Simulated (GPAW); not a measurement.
Runs of GPAW 26.7.0 on MnPt. The structure is tetragonal, space group P4/mmm (No. 123). The conventional cell has a = 2.830 Å, b = 2.830 Å, c = 3.660 Å, α = 90.00°, β = 90.00°, γ = 90.00°. Around Pt (site symmetry 4/mmm) lie 8 Mn at 2.71 Å and 4 Pt at 2.83 Å. Mn (site symmetry 4/mmm) has 8 Pt at 2.71 Å and 4 Mn at 2.83 Å as nearest neighbours. 

```tsv
task	level	potentials or basis	spin	k mesh	smearing	band path	band points	spin axis theta (degrees)	spin axis phi (degrees)	soc after scf	gap on the mesh (eV)	pressure (GPa)	moment (μB)
band structure	PBEsol	PAW data sets generated in the run's folder for this functional, pw	collinear, ferromagnetic start	9 × 9 × 7	fermi-dirac 0.05 eV	GXMGZRAZ,XR,MA	60	-	-	-	-	(a)	(c)
single point	PBE	GPAW PAW data sets (gpaw-data 1.2.1), pw	collinear, ferromagnetic start	9 × 9 × 7	gaussian 0.05 eV	-	-	-	-	-	none	4.4	4.12
single point	PBEsol	PAW data sets generated in the run's folder for this functional, pw	collinear, ferromagnetic start	9 × 9 × 7	gaussian 0.05 eV	-	-	-	-	-	none	-3.8	4.09
band structure	LDA	the program's PAW data sets (release 1.2.1) made for this functional, pw	collinear, ferromagnetic start	9 × 9 × 7	fermi-dirac 0.05 eV	GXMGZRAZ,XR,MA	60	-	-	-	-	-11.5	(b)
band structure	PBE	GPAW PAW data sets (gpaw-data 1.2.1), pw	collinear, zero start, SOC	7 × 7 × 5	fermi-dirac 0.05 eV	GXMGZRAZ,XR,MA	60	54.7	45	second variation	-	-20.1	0.00
```

Alike in all rows: cell as given; cutoff (eV) 600.

Task: Estimate the missing entries.

Result: (a) -3.7; (b) 3.97; (c) 4.10.

Caveats: spin-orbit coupling is left out, which moves the levels of the heavy elements (some runs); spin-orbit coupling was added after a scalar SCF, so levels and gaps hold it while energy, forces, pressure and moments don't (some runs); this program's spin-orbit splittings come out too wide for heavy elements (some runs); so large a pressure means that the cell lies far from this level's equilibrium, or that cutoff or potentials fall short (some runs).

A k mesh can miss the band edges, and rows without SOC leave out spin-orbit coupling on Pt.

A gap of «none» marks a metal or a gap under the smearing width.

Wall time of the runs with 2 atoms in the input: PBE band structure, 72 s; PBE single point, 76 s; PBEsol single point, 80 s; LDA band structure, 99 s; PBEsol band structure, 1.8 min. They ran on one thread of Arm Neoverse V1. Each time covers all that its run computed. The hosts were shared with other jobs.
